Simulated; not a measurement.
## Stress against strain in InP

```xyz
2
Lattice="0.0000 2.8550 2.8550 2.8550 0.0000 2.8550 2.8550 2.8550 0.0000" Properties=species:S:1:pos:R:3 pbc="T T T"
In    0.0000    0.0000    0.0000
P     2.8550    2.8550    2.8550
```

Atom numbers follow the list: In1, P2.

Conventional cell: a = 5.710 Å, b = 5.710 Å, c = 5.710 Å, α = 90.00°, β = 90.00°, γ = 90.00°. In (atom 1) is surrounded by 6 P at 2.85 Å. P (atom 2) has 6 In at 2.85 Å as nearest neighbours.

The geometry is COD entry 1538565, unchecked; take it as a test cell.

No spin–orbit coupling, which matters for the heavy atoms here.

Theory: DFT, PBE, all-electron LAPW, scalar-relativistic.

The runs use a Γ-centred 11×11×11 k mesh, Fermi–Dirac smearing of 0.03 eV, basis error target 0.25 meV/atom, no spin polarisation.

The strain is applied along the Cartesian axes of the cell as listed (γ is the engineering shear, twice εxy = εyz = εzx). Fractional coordinates are held (clamped ions).

σ is the change of stress from the unstrained cell, whose pressure is -5.36 GPa (positive in compression); in σ tension is positive, so slopes are stress–strain coefficients at that pressure. In a metal the k mesh adds noise.

Only quantities that a quadratic follows smoothly over the whole series are listed; rougher ones are left out.

| γ | σxy (GPa) |
| --- | --- |
| -0.0300 | -0.79 |
| -0.0200 | -0.55 |
| 0.0000 | 0.00 |
| 0.0100 | 0.29 |
| 0.0200 | 0.61 |
| 0.0300 | 0.93 |

(1) Fit the series and read off the stiffness at zero strain.

(2) One run, at γ = -0.0100, is withheld. Predict its row.

Results:

(1) Least-squares fits y = p0 + p1 x + p2 x² to the rows give σxy (GPa): p1 = 28.8, p2 = 80. So C44 (clamped ions) = 29 GPa.

(2) The fits give -0.28; the run gave -0.28.

Timing: 7 timed runs behind this (inputs of 2 atoms) needed 11 to 25 s of wall time each (median 17 s), on one thread of Intel Xeon 6975P-C (Granite Rapids) or Intel Xeon Platinum 8488C (Sapphire Rapids), where recorded. Launch command of the longest: `dft run input.yaml --threads 1 --pin off --max-ram 3072MiB --backend cpu --events-out ev --progress --plain --runs-dir out`. Some hosts were shared, and the program was a development build.
